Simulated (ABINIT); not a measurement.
# TiNb (Cmmm) in ABINIT: relaxation of cell and atoms with r2SCAN

Aim: the relaxation of cell and atoms of TiNb with r2SCAN.

Program: ABINIT 10.8.3 (patched build). These are calculated values, not measurements. Logs are shortened: lines on timing, memory, paths and dates and some standing lists are left out, and cuts for length are marked. The log counts tension as positive stress, the text compression.

## (1) The structure

The structure is orthorhombic, space group Cmmm (No. 65). The conventional cell has a = 3.282 Å, b = 4.636 Å, c = 4.646 Å, α = 90.00°, β = 90.00°, γ = 90.00°. Around Nb (site symmetry mmm) lie 4 Nb at 2.84 Å and 4 Ti at 2.84 Å. Ti (site symmetry mmm) has 4 Ti at 2.84 Å and 4 Nb at 2.84 Å as nearest neighbours.

The cell comes from a database or a generator and needn't be the stable form of this composition.

## (2) Relaxation of cell and atoms, r2SCAN

The input, run.abi:

```
pp_dirpath "./"
pseudos "Nb.GGA_PBE-JTH.xml, Ti.GGA_PBE-JTH.xml"

acell 3*1.0
rprim
     3.1010489420    -4.3804710449     0.0000000000
     3.1010489420     4.3804710449     0.0000000000
     0.0000000000     0.0000000000     8.7795654731
ntypat 2
znucl 41 22
natom 2
typat 1 2
xred
     0.0000000000     0.0000000000     0.0000000000
     0.5000000000     0.5000000000     0.5000000000
chkprim 0
chksymtnons 0
tolsym 1.0e-6

ecut 19.0
pawecutdg 38.0

kptopt 1
ngkpt 6 6 4
nshiftk 1
shiftk 0.0 0.0 0.0

ixc -497498
usekden 1
pawxcdev 0

nband 17
occopt 3
tsmear 0.00183747

nstep 100
tolvrs 1.0e-7

iomode 3
prtwf 0
prtden 0
prteig 0
prtebands 0

ionmov 2
ntime 60
tolmxf 5.0e-5
optcell 2
dilatmx 1.08
ecutsm 0.5
```

Potentials or basis: JTH PAW PBE v2.0.

Command:

```sh
> abinit run.abi > log 2>&1
```

run.abo:

```text
.Version 10.8.3 of ABINIT
 Symmetries : space group Cm m m (# 65); Bravais oC (1-face-center ortho.)
================================================================================
 Values of the parameters that define the memory need of the present run
     intxc =       0    ionmov =       2      iscf =      17    lmnmax =      18
     lnmax =       6     mgfft =      40  mpssoang =       3    mqgrid =    3001
     natom =       2  nloc_mem =       2    nspden =       1   nspinor =       1
    nsppol =       1      nsym =       8    n1xccc =       1    ntypat =       2
    occopt =       3   xclevel =       2
       mpw =        1203          nfft =       23040          nkpt =          39
 PAW method is used; the additional fine FFT grid is defined by:
   mgfftf=        54    nfftf =     69984
================================================================================
================================================================================

--------------------------------------------------------------------------------
------------- Echo of variables that govern the present computation ------------
--------------------------------------------------------------------------------
 -outvars: echo values of preprocessed input variables --------
            acell      1.0000000000E+00  1.0000000000E+00  1.0000000000E+00 Bohr
              amu      9.29063800E+01  4.78800000E+01
          chkprim           0
      chksymtnons           0
          dilatmx      1.08000000E+00
             ecut      1.90000000E+01 Hartree
           ecutsm      5.00000000E-01 Hartree
           ionmov           2
              ixc     -497498
         kptrlatt        6    0    0      0    6    0      0    0    4
          kptrlen      3.22021912E+01
            natom           2
            nband          17
            ngfft          24      24      40
          ngfftdg          36      36      54
             nkpt          39
            nstep         100
             nsym           8
            ntime          60
           ntypat           2
           occopt           3
          optcell           2
        pawecutdg      3.80000000E+01 Hartree
         pawxcdev           0
           prtden           0
        prtebands           0
           prteig           0
          prtkden           1
            prtwf           0
            rprim      3.1010489420E+00 -4.3804710449E+00  0.0000000000E+00
                       3.1010489420E+00  4.3804710449E+00  0.0000000000E+00
                       0.0000000000E+00  0.0000000000E+00  8.7795654731E+00
          spgroup          65
           tolsym      1.00000000E-06
           tolvrs      1.00000000E-07
           tsmear      1.83747000E-03 Hartree
            typat      1  2
          usekden           1
           useylm           1
           xangst      0.0000000000E+00  0.0000000000E+00  0.0000000000E+00
                       1.6410044289E+00  0.0000000000E+00  2.3229729834E+00
            xcart      0.0000000000E+00  0.0000000000E+00  0.0000000000E+00
                       3.1010489420E+00  0.0000000000E+00  4.3897827365E+00
             xred      0.0000000000E+00  0.0000000000E+00  0.0000000000E+00
                       5.0000000000E-01  5.0000000000E-01  5.0000000000E-01
            znucl       41.00000   22.00000

================================================================================

 chkinp: Checking input parameters for consistency.

================================================================================
== DATASET  1 ==================================================================

--- !DatasetInfo
iteration_state: {dtset: 1, }
dimensions: {natom: 2, nkpt: 39, mband: 17, nsppol: 1, nspinor: 1, nspden: 1, mpw: 1203, }
cutoff_energies: {ecut:  19.0, pawecutdg:  38.0, }
electrons: {nelect:   2.50000000E+01, charge:   0.00000000E+00, occopt:   3.00000000E+00, tsmear:   1.83747000E-03, }
meta: {optdriver: 0, ionmov: 2, optcell: 2, iscf: 17, paral_kgb: 0, }
...

 Real(R)+Recip(G) space primitive vectors, cartesian coordinates (Bohr,Bohr^-1):
 R(1)=  3.1010489 -4.3804710  0.0000000  G(1)=  0.1612358 -0.1141430  0.0000000
 R(2)=  3.1010489  4.3804710  0.0000000  G(2)=  0.1612358  0.1141430  0.0000000
 R(3)=  0.0000000  0.0000000  8.7795655  G(3)=  0.0000000  0.0000000  0.1139009
 Unit cell volume ucvol=  2.3852420E+02 bohr^3
 Angles (23,13,12)=  9.00000000E+01  9.00000000E+01  1.09408668E+02 degrees

 Coarse grid specifications (used for wave-functions):

 getcut: wavevector=  0.0000  0.0000  0.0000  ngfft=  24  24  40
         ecut(hartree)=     22.162   => boxcut(ratio)=   2.11014

[... 28 lines left out ...]
================================================================================

--- Iteration: ( 1/60) Internal Cycle: (1/1)
--------------------------------------------------------------------------------

---SELF-CONSISTENT-FIELD CONVERGENCE--------------------------------------------
[... 1375 lines left out ...]
  3.20061069830750E+00 -4.21844948327211E+00  0.00000000000000E+00
  3.20061069830750E+00  4.21844948327211E+00  0.00000000000000E+00
  0.00000000000000E+00  0.00000000000000E+00  8.73897685104163E+00
 Unitary Cell Volume (ucvol) [Bohr^3]=  2.35980593945886E+02
 Angles (23,13,12)= [degrees]
  9.00000000000000E+01  9.00000000000000E+01  1.05623558982031E+02
 Lengths [Bohr]
  5.29520772822362E+00  5.29520772822362E+00  8.73897685104163E+00
 Stress tensor in cartesian coordinates (strten) [Ha/bohr^3]
 -7.75241441836744E-07  0.00000000000000E+00  0.00000000000000E+00
  0.00000000000000E+00  1.17656810481870E-07  0.00000000000000E+00
  0.00000000000000E+00  0.00000000000000E+00  8.73701903922330E-07
 Total energy (etotal) [Ha]= -9.88392634497324E+01

 Difference of energy with previous step (new-old):
           Absolute (Ha)= 1.42281E-05
           Relative     = 1.43952E-07

--- Iteration: (14/60) Internal Cycle: (1/1)
--------------------------------------------------------------------------------

---SELF-CONSISTENT-FIELD CONVERGENCE--------------------------------------------
[... 198 lines left out ...]
 Difference of energy with previous step (new-old):
           Absolute (Ha)=-1.72403E-09
           Relative     =-1.74428E-11

 At Broyd/MD step  15, gradients are converged :
  max grad (force/stress) = 2.7803E-05 < tolmxf= 5.0000E-05 ha/bohr (free atoms)

================================================================================

 ----iterations are completed or convergence reached----

 Mean square residual over all n,k,spin=   63.709E-11; max=  27.301E-08
 reduced coordinates (array xred) for    2 atoms
       0.000000000000      0.000000000000      0.000000000000
       0.500000000000      0.500000000000      0.500000000000
 rms dE/dt=  0.0000E+00; max dE/dt=  0.0000E+00; dE/dt below (all hartree)
    1       0.000000000000      0.000000000000      0.000000000000
    2       0.000000000000      0.000000000000      0.000000000000

 cartesian coordinates (angstrom) at end:
    1      0.00000000000000     0.00000000000000     0.00000000000000
    2      1.69413301659571     0.00000000000000     2.31191387988368

 cartesian forces (hartree/bohr) at end:
    1     -0.00000000000000    -0.00000000000000    -0.00000000000000
    2     -0.00000000000000    -0.00000000000000    -0.00000000000000
 frms,max,avg= 0.0000000E+00 0.0000000E+00   0.000E+00  0.000E+00  0.000E+00 h/b

 cartesian forces (eV/Angstrom) at end:
    1     -0.00000000000000    -0.00000000000000    -0.00000000000000
    2     -0.00000000000000    -0.00000000000000    -0.00000000000000
 frms,max,avg= 0.0000000E+00 0.0000000E+00   0.000E+00  0.000E+00  0.000E+00 e/A
 length scales=  5.295487980561  5.295487980561  8.737768119330 bohr
              =  2.802251558023  2.802251558023  4.623827759767 angstroms
 Fermi (or HOMO) energy (hartree) =   0.40224   Average Vxc (hartree)=  -0.46684
 Eigenvalues (hartree) for nkpt=  39  k points:
 kpt#   1, nband= 17, wtk=  0.00694, kpt=  0.0000  0.0000  0.0000 (reduced coord)
  -1.76354   -1.65755   -0.85408   -0.84335   -0.84079   -0.75020   -0.73211   -0.72368
   0.16838    0.27726    0.33914    0.42122    0.43462    0.44413    0.46205    0.50253
   0.51810
      occupation numbers for kpt#   1
   2.00000    2.00000    2.00000    2.00000    2.00000    2.00000    2.00000    2.00000
   2.00000    2.00000    2.00000    0.00007    0.00000    0.00000    0.00000    0.00000
   0.00000
 prteigrs : prtvol=0 or 1, do not print more k-points.

--- !EnergyTerms
iteration_state     : {dtset: 1, itime: 15, icycle: 1, }
comment             : Components of total free energy in Hartree
kinetic             :  2.08911565374691E+01
hartree             :  1.99681968365133E+01
xc                  : -9.44152353349350E+00
Ewald energy        : -9.20621600563586E+01
psp_core            :  4.35976882866481E+00
local_psp           : -7.37606323338126E+01
PAW spherical_terms :  3.12068920672427E+01
internal            : -9.88383016537747E+01
'-kT*entropy'       : -9.49472230148878E-04
total_energy        : -9.88392511260049E+01
total_energy_eV     : -2.68955303865323E+03
...

--- !EnergyTermsDC
iteration_state     : {dtset: 1, itime: 15, icycle: 1, }
comment             : '"Double-counting" decomposition of free energy'
band_energy         : -1.33826546363855E+01
Ewald energy        : -9.20621600563586E+01
psp_core            :  4.35976882866481E+00
xc_dc               : -1.76355170280907E+01
PAW spherical_terms :  1.98822488755777E+01
internal            : -9.88383140165922E+01
'-kT*entropy'       : -9.49472230148878E-04
total_energy_dc     : -9.88392634888224E+01
total_energy_dc_eV  : -2.68955337506263E+03
...

--- !EnergyTermsWithPAWCore
iteration_state     : {dtset: 1, itime: 15, icycle: 1, }
comment             : 'Components of total free energy, including PAW core contributions'
Total energy        : -4.67438304637736E+03
Total energy DC     : -4.67438305874018E+03
Total energy (eV)   : -1.27196442536640E+05
Total energy DC (eV): -1.27196442873049E+05
...

 Cartesian components of stress tensor (hartree/bohr^3)
  sigma(1 1)= -2.16180363E-07  sigma(3 2)=  0.00000000E+00
  sigma(2 2)= -1.98768716E-07  sigma(3 1)=  0.00000000E+00
  sigma(3 3)= -2.78027336E-07  sigma(2 1)=  0.00000000E+00

-Cartesian components of stress tensor (GPa)         [Pressure=  6.7960E-03 GPa]
- sigma(1 1)= -6.36024588E-03  sigma(3 2)=  0.00000000E+00
- sigma(2 2)= -5.84797752E-03  sigma(3 1)=  0.00000000E+00
- sigma(3 3)= -8.17984664E-03  sigma(2 1)=  0.00000000E+00

== END DATASET(S) ==============================================================
================================================================================

 -outvars: echo values of variables after computation  --------
            acell      5.2954879806E+00  5.2954879806E+00  8.7377681193E+00 Bohr
           etotal     -9.8839263489E+01
            fcart     -0.0000000000E+00 -0.0000000000E+00 -0.0000000000E+00
                      -0.0000000000E+00 -0.0000000000E+00 -0.0000000000E+00
            rprim      6.0456136129E-01 -7.9655857314E-01  0.0000000000E+00
                       6.0456136129E-01  7.9655857314E-01  0.0000000000E+00
                       0.0000000000E+00  0.0000000000E+00  1.0000000000E+00
           strten     -2.1618036348E-07 -1.9876871590E-07 -2.7802733620E-07
                       0.0000000000E+00  0.0000000000E+00  0.0000000000E+00
           xangst      0.0000000000E+00  0.0000000000E+00  0.0000000000E+00
                       1.6941330166E+00  0.0000000000E+00  2.3119138799E+00
             xred      0.0000000000E+00  0.0000000000E+00  0.0000000000E+00
                       5.0000000000E-01  5.0000000000E-01  5.0000000000E-01
 Calculation completed.
```

Wall time 22 min (1 thread of Intel Xeon Platinum 8375C at 2.90GHz (Ice Lake), shared host); peak memory 0.14 GiB.

What came out:

```
Free energy                                           : -2689.5534 eV
Relaxed volume                                        : 17.49 Å³/atom
Relaxed cell                                          : a = 2.802 Å, b = 2.802 Å, c = 4.624 Å, α = 90.00°, β = 90.00°, γ = 105.61°
Space group after relaxing (to 0.05 Å)                : Cmmm (No. 65)
Energy gained by relaxing                             : 4.1 meV/atom
Ionic steps                                           : 15
Pressure after relaxing                               : 0.0 GPa
Band gap on the k mesh                                : none (metal or under the smearing width)
Valence electrons inside the program's atomic spheres : Nb 10.19; Ti 10.16
```

The path:
| step | energy change (eV) | largest force (eV/Å) | pressure (GPa) | volume (Å³) |
| --- | --- | --- | --- | --- |
| 1 | 0.0000 | 0.0000 | -1.66 | 35.35 |
| 2 | -0.0001 | 0.0000 | -0.96 | 35.17 |
| 3 | -0.0006 | 0.0000 | 0.13 | 34.88 |
| 4 | -0.0008 | 0.0000 | 0.30 | 34.84 |
| 5 | -0.0009 | 0.0000 | 0.93 | 34.70 |
| 6 | -0.0017 | 0.0000 | 0.79 | 34.75 |
| 7 | -0.0031 | 0.0000 | -0.03 | 34.96 |
| 8 | -0.0034 | 0.0000 | -0.19 | 35.01 |
| 9 | -0.0068 | 0.0000 | -1.07 | 35.22 |
| 10 | -0.0077 | 0.0000 | -1.26 | 35.33 |
| 11 | -0.0086 | 0.0000 | -0.75 | 35.15 |
| 12 | -0.0086 | 0.0000 | -0.41 | 35.07 |
| 13 | -0.0083 | 0.0000 | 0.00 | 34.97 |
| 14 | -0.0083 | 0.0000 | 0.01 | 34.97 |
| 15 | -0.0083 | 0.0000 | 0.01 | 34.97 |

Final structure:
```
CELL_PARAMETERS angstrom
1.69413 -2.23216 0.00000
1.69413 2.23216 0.00000
0.00000 0.00000 4.62383
ATOMIC_POSITIONS crystal
Nb 0.00000 0.00000 0.00000
Ti 0.50000 0.50000 0.50000
```

Caveat: the k mesh is coarse (spacing up to 0.39 Å⁻¹), so the values aren't converged; totals of a meta-GGA on PAW files have another zero than those of a GGA; the PAW data sets were made with another functional, which shifts forces and pressure a little.
